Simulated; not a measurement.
Tl: the effect of target pressure

The system is Tl.

```
Tl
1.0
     3.45600    0.00000    0.00000
    -1.72800    2.99298    0.00000
     0.00000    0.00000    5.52500
Tl
2
Direct
  0.66667 0.33333 0.75000
  0.33333 0.66667 0.25000
```

Alike in all runs:

* Program: an electronic-structure code
* Task: relaxation of cell and atoms
* Functional: LDA
* Potentials or basis: all-electron LAPW, scalar-relativistic
* Basis error allowed: 0.001 eV/atom
* k mesh: 9 × 9 × 5
* Occupations: fermi-dirac, width 0.05 eV
* Spin: no spin polarisation

Each run relaxes the cell or the atoms first.

```csv
target pressure,target pressure,relaxed volume (Å³/atom)
0 GPa,-,27.33
2 GPa,2 GPa,26.21
5 GPa,5 GPa,?
10 GPa,10 GPa,23.43
20 GPa,20 GPa,21.45
30 GPa,30 GPa,20.13
```

Problem. What does the run with target pressure 5 GPa give?

Solution. Relaxed volume 24.94 Å³/atom.

Worked out: In Murnaghan's law V^(-B') rises as a straight line in P. The other rows fit best with B' = 4.6, V0 = 27.31 Å³/atom and B0 = 45 GPa, which gives 24.97 Å³/atom at 5 GPa, against the run's 24.94.

Caveats: the volume moved by over 15 % (some runs).

Runs at the PBE level aren't shown here.

Time and hardware: 6 timed runs behind this (LDA cell relaxation; inputs of 2 atoms) took 48 to 70 s of wall time each (median 52 s), on one thread of Arm Neoverse V1. Launch command: `dft run input.yaml --threads 1 --pin off --max-ram 3072MiB --backend cpu --events-out ev --progress --plain --runs-dir out`. The hosts were shared, and the program was a development build.
